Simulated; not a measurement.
# SrHfN2 (R-3m): zero-pressure volume and bulk modulus with RPBE

The task here is to estimate one member of a computed series from the others.

Method: DFT RPBE, scalar-relativistic, plane waves, PAW.

### The structure to begin with

It takes space group R-3m (No. 166, trigonal). The conventional cell has a = 3.358 Å, b = 3.358 Å, c = 17.757 Å, α = 90.00°, β = 90.00°, γ = 120.00°. Around Hf (site symmetry -3m) lie 6 N at 2.27 Å. N (site symmetry 3m) has 3 Hf at 2.27 Å and 3 Sr at 2.63 Å in its first shell of neighbours. Sr (site symmetry -3m) has 6 N at 2.63 Å in its first shell of neighbours.

As a file:

```
CELL_PARAMETERS angstrom
1.67881 0.96926 5.91887
-1.67881 0.96926 5.91887
0.00000 -1.93852 5.91887
ATOMIC_POSITIONS crystal
Hf 0.50000 0.50000 0.50000
N 0.23301 0.23301 0.23301
N 0.76699 0.76699 0.76699
Sr 0.00000 0.00000 0.00000
```

An earlier run at PBE left this cell at 14.447 Å³/atom and 0.18 GPa (8×8×8 mesh), gap on the mesh 0.32 eV.

Set-up of the first run:

input.yaml

```yaml
crystal:
  lattice:
    - [1.6788106462, 0.9692617785, 5.9188741055]
    - [-1.6788106462, 0.9692617785, 5.9188741055]
    - [0.0, -1.938523557, 5.9188741055]
  atoms:
    - { symbol: Hf, position: [0.5, 0.5, 0.5] }
    - { symbol: "N", position: [0.2330058602, 0.2330058602, 0.2330058602] }
    - { symbol: "N", position: [0.7669941398, 0.7669941398, 0.7669941398] }
    - { symbol: Sr, position: [0.0, 0.0, 0.0] }
basis:
  ecutwfc: 420
  ecutrho_ratio: 4
kpoints:
  mp_grid: { grid: [8, 8, 8] }
hamiltonian:
  xc: rpbe
scf:
  occupations: { method: gaussian, width: 0.05 }
output:
  forces: true
  stress: true
  eigenvalues: true
relax:
  f_tol: 0.02
  max_steps: 40
  cell: { stress_tol: 0.2, fix: [volume] }
```

Started as:

```console
> dft run input.yaml --threads 4 --pin off --max-ram 8192MiB --backend cpu --events-out ev --progress --plain --runs-dir out
```

Among the steps run: At the given cell; Stepping to 14.794 Å³/atom; Volume × 0.98 of the new zero; Volume × 1.02 of the new zero; Volume × 0.96 of the new zero; Volume × 1.04 of the new zero.

One table of the session follows, with a row left open; its other results are not shown here.

It belongs to the step «Energy and pressure against volume». 

```
volume (Å³/atom)  energy (meV/atom)  pressure (GPa)
          14.203              11.44            6.44
          14.498                  ?               ?
          14.794               0.00           -0.02
          15.090               2.63           -2.77
          15.386              10.08           -5.24
```

Estimate the missing values for volume (Å³/atom) = 14.498.

Worked estimate for «energy (meV/atom)». A straight line through the neighbours (14.203, 11.44) and (14.794, 0.00) gives 11.44 + (0.00 − 11.44) × (14.498 − 14.203) / (14.794 − 14.203) = 5.73; a parabola fitted to 3 rows on both sides gives 2.95.

The run gave: energy (meV/atom): 2.75; pressure (GPa): 3.04. In «energy (meV/atom)» the line misses by +2.98 and the parabola by +0.20.

Wall time of the runs with 4 atoms in the input, where recorded: PBE fixed-volume relaxation, 7.4 s; RPBE fixed-volume relaxation (6 runs), 7.4 to 11 s each. They ran on 4 threads of Arm Neoverse V1. The times give a sense of scale, and aren't a controlled comparison. The hosts were shared with other jobs. The program was a development build.
